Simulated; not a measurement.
# From the elastic tensor of YS at 6 GPa (stress–strain coefficients) to moduli and sound speeds

Theory: DFT PBEsol, scalar-relativistic, plane waves, PAW. Settings: 420 eV plane-wave cutoff, Γ-centred 14×14×14 mesh, Fermi-Dirac smearing of 0.15 eV. No spin polarisation.

The structure is cubic, space group Fm-3m (No. 225). Conventional cell: a = 5.368 Å, b = 5.368 Å, c = 5.368 Å, α = 90.00°, β = 90.00°, γ = 90.00°. Around Y (site symmetry m-3m) lie 6 S at 2.68 Å. S (site symmetry m-3m) has 6 Y at 2.68 Å as nearest neighbours.

In a metal, frequencies and elastic constants depend on the k mesh and the smearing, soft modes and shear constants most. Spin polarisation was left out, and a magnetic state may lie lower. Other phases may be more stable at this pressure.

Relaxed-ion constants (GPa, on the Cartesian axes of the calculation):
C11 = 322.2, C12 = 31.1, C13 = 31.1, C22 = 322.2, C23 = 31.1, C33 = 322.2, C44 = 25.9, C55 = 25.9, C66 = 25.9 GPa; the others vanish.

Density 5.195 g/cm³; 2 atoms in 38.66 Å³.

The values that follow are for a polycrystal of randomly turned grains, by Hill's mean where one number stands. In a crystal this anisotropic the Voigt and Reuss bounds lie far apart, so Hill's mean and the sound speeds and Debye temperature from it are rough.

With S = C⁻¹: B_V = (C11+C22+C33+2(C12+C13+C23))/9, G_V = (C11+C22+C33−C12−C13−C23+3(C44+C55+C66))/15, 1/B_R = S11+S22+S33+2(S12+S13+S23), 15/G_R = 4(S11+S22+S33−S12−S13−S23)+3(S44+S55+S66); Hill is their mean. Then v_l = √((B+4G/3)/ρ), v_t = √(G/ρ), v_m = [(2/v_t³+1/v_l³)/3]^(−1/3) and Θ = (ħ/k_B)·v_m·(6π²n/V)^(1/3) for n atoms in the volume V; E = 9BG/(3B+G), ν = (3B−2G)/(2(3B+G)) and A^U = 5G_V/G_R + B_V/B_R − 6.

```
Bulk modulus, Voigt / Reuss / Hill          : 128.1 / 128.1 / 128.1 GPa
Shear modulus, Voigt / Reuss / Hill         : 73.7 / 38.5 / 56.1 GPa
Young's modulus                             : 147 GPa
Poisson ratio                               : 0.309
Pugh ratio B/G                              : 2.28
Universal anisotropy index                  : 4.56
Longitudinal and transverse sound speeds    : 6251 and 3287 m/s
Debye temperature from the mean sound speed : 408 K
```

Cost: 1 run of about 1.2 core-minutes, on Arm Neoverse V2 (shared hosts).